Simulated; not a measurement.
Ga2AsP:

```xyz
4
Lattice="1.9651 1.1346 6.4173 -1.9651 1.1346 6.4173 0.0000 -2.2691 6.4173" Properties=species:S:1:pos:R:3 pbc="T T T"
As    0.0000    0.0000   16.8466
Ga    0.0000    0.0000    9.5779
Ga    0.0000    0.0000    0.0471
P     0.0000    0.0000    7.2190
```

The cell comes from a database or a generator and needn't be the stable form of this composition.

| Item | Value |
| --- | --- |
| Program | unnamed code |
| Task | single point |
| Functional | PBEsol |
| Potentials or basis | built-in PAW |
| Cutoff | 420 eV (not typed: the program's choice for these potentials) |
| k mesh | 8 × 8 × 8 |
| Occupations | fermi-dirac, width 0.05 eV |
| Spin | no spin polarisation |

On this cell: pressure -0.4 GPa; largest force 0.023 eV/Å; band gap on the k mesh 0.93 eV, direct.

The same run follows on a disturbed copy (atoms moved at random, drawn with an rms of 0.05 Å):

```
As Ga P
1.0
     1.96511    1.13456    6.41726
    -1.96511    1.13456    6.41726
     0.00000   -2.26911    6.41726
As Ga P
1 2 1
Direct
  0.87177 0.88306 0.86988
  0.50048 0.48810 0.50169
  0.99157 0.01256 0.00958
  0.36914 0.37405 0.38261
```

Task: What changes?

Result: The energy moves by +7.9 meV/atom; pressure -0.3 GPa; largest force 0.622 eV/Å; band gap on the k mesh 0.71 eV, direct.

Forces in eV/Å, atoms in the order of the input:
```
As   0.457 -0.353  0.231
Ga  -0.464  0.319  0.224
Ga   0.272 -0.043 -0.425
P   -0.265  0.077 -0.030
```

Stress tensor (GPa, compression positive):
```
 0.17 -0.28  0.28
-0.28 -0.55 -0.29
 0.28 -0.29 -0.53
```

Caveats: the PAW data sets come from PBE, with cores solved anew for the run's functional, which leaves a small shift of forces and pressure.

A k mesh can miss the band edges.

Timing: of two timed runs behind this (PBEsol single point; inputs of 4 atoms), the shorter took 9.7 s of wall time and the longer 37 s, on one thread of Intel Xeon at 2.3 GHz. Launch command: `dft run input.yaml --threads 1 --pin off --max-ram 3584MiB --backend cpu --events-out ev --progress --plain --runs-dir out`. The hosts were shared, so the times are rough. The program was a development build.
